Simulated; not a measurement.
# SrTiO$_{3}$: stiffness from a series of strains

```xyz
5
Lattice="3.9050 0.0000 0.0000 0.0000 3.9050 0.0000 0.0000 0.0000 3.9050" Properties=species:S:1:pos:R:3 pbc="T T T"
Sr    0.0000    0.0000    0.0000
Ti    1.9525    1.9525    1.9525
O     0.0000    1.9525    1.9525
O     1.9525    0.0000    1.9525
O     1.9525    1.9525    0.0000
```

Atom numbers follow the list: Sr1, Ti2, O3, O4, O5.

The conventional cell has a = 3.905 Å, b = 3.905 Å, c = 3.905 Å, α = 90.00°, β = 90.00°, γ = 90.00°. Around Sr (atom 1) lie 12 O at 2.76 Å. Ti (atom 2) has 6 O at 1.95 Å as nearest neighbours. O (atom 3) is surrounded by 2 Ti at 1.95 Å.

The cell is COD entry 7212245, as deposited and not checked against the literature; nothing was relaxed.

Computed with an electronic-structure code, DFT, PBE, all-electron LAPW, scalar-relativistic.

Numerical set-up: a Γ-centred 7×7×7 k mesh, Fermi–Dirac smearing of 0.05 eV, basis error target 1 meV/atom, no spin polarisation.

The strain is applied along the Cartesian axes of the cell as listed (the other components stay zero). Fractional coordinates are held (clamped ions).

σ is the change of stress from the unstrained cell, whose pressure is 4.31 GPa (positive in compression); in σ tension is positive, so slopes are stress–strain coefficients at that pressure.

Only quantities that a quadratic follows smoothly over the whole series are listed; rougher ones are left out.

| εzz | σzz (GPa) | σxx (GPa) |
| --- | --- | --- |
| -0.0300 | -12.24 | -3.51 |
| -0.0100 | -3.67 | -1.12 |
| 0.0000 | 0.00 | 0.00 |
| 0.0100 | 3.31 | 1.06 |
| 0.0200 | 6.28 | 2.08 |
| 0.0300 | 8.95 | 3.04 |

(1) Fit the series and read off the stiffness at zero strain.

(2) One run, at εzz = -0.0200, is withheld. Predict its row.

Results:

(1) Least-squares fits y = p0 + p1 x + p2 x² to the rows give σzz (GPa): p1 = 352, p2 = -1800; σxx (GPa): p1 = 109, p2 = -260. So C11 = 352 GPa and C12 = 109 GPa, which gives B = (C11 + 2 C12)/3 = 190 GPa.

(2) The fits give -7.79, -2.29; the run gave -7.74, -2.28.

Run times: 7 timed runs behind this (inputs of 5 atoms) took 33 to 72 s of wall time each (median 46 s), on 2 threads of various Arm Neoverse and Intel Xeon processors. Launch command: `dft run input.yaml --threads 2 --pin off --max-ram 6144MiB --backend cpu --events-out ev --progress --plain --runs-dir out`. The hosts were shared, so the times are rough. The program was a development build.
